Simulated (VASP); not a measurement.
Set up this calculation in VASP 6.6.1, as the native input.

| Property | Result |
| --- | --- |
| Task | single point |
| Functional | LDA |
| Potentials or basis | VASP PAW LDA potentials, release 64 (Li_sv, Hg) |
| Cutoff | 520 eV |
| k mesh | 7 × 7 × 7 |
| Occupations | fermi-dirac, width 0.02 eV |
| Spin | no spin polarisation |
| Dipole correction | no |
| Further INCAR settings | ALGO = Normal; EDIFF = 1e-06; NBANDS = 14 |

The structure of LiHg lies in POSCAR:

```
LiHg
1.0
    3.2979203460      0.0000000000      0.0000000000
    0.0000000000      3.2979203460      0.0000000000
    0.0000000000      0.0000000000      3.2979203460
Li Hg
1 1
Direct
    0.0000000000      0.0000000000      0.0000000000
    0.5000000000      0.5000000000      0.5000000000
```

One way to write it, as run:

INCAR

```
ALGO     = Normal         # electronic algorithm
EDIFF    = 1E-6           # SCF threshold, eV
ENCUT    = 520            # plane-wave cutoff, eV
ISIF     = 2              # what is computed and relaxed
ISMEAR   = -1             # smearing method
LASPH    = True           # aspherical terms in the spheres
LCHARG   = True           # write CHGCAR
LELF     = True           # ELF
LREAL    = False          # projectors in reciprocal space
LVHAR    = True         
LWAVE    = False          # write WAVECAR
NBANDS   = 14             # bands
NELM     = 100            # most SCF steps
PREC     = Accurate       # precision mode
SIGMA    = 0.02           # smearing width, eV
```

KPOINTS

```
k-points
0
Gamma
  7 7 7
```

Potentials or basis: VASP PAW LDA potentials, release 64 (Li_sv, Hg).

Command:

```bash
$ cat potpaw_LDA.64/Li_sv/POTCAR potpaw_LDA.64/Hg/POTCAR > POTCAR
$ mpirun -np 1 vasp_std > vasp.out
```

It gave:

```yaml
Band_gap_on_the_k_mesh: none (metal or under the smearing width)
```

Run time: 14 s on 1 thread of Intel(R) Xeon(R) Platinum 8375C CPU @ 2.90GHz (Ice Lake), with other jobs on the host, peak memory 0.14 GiB.
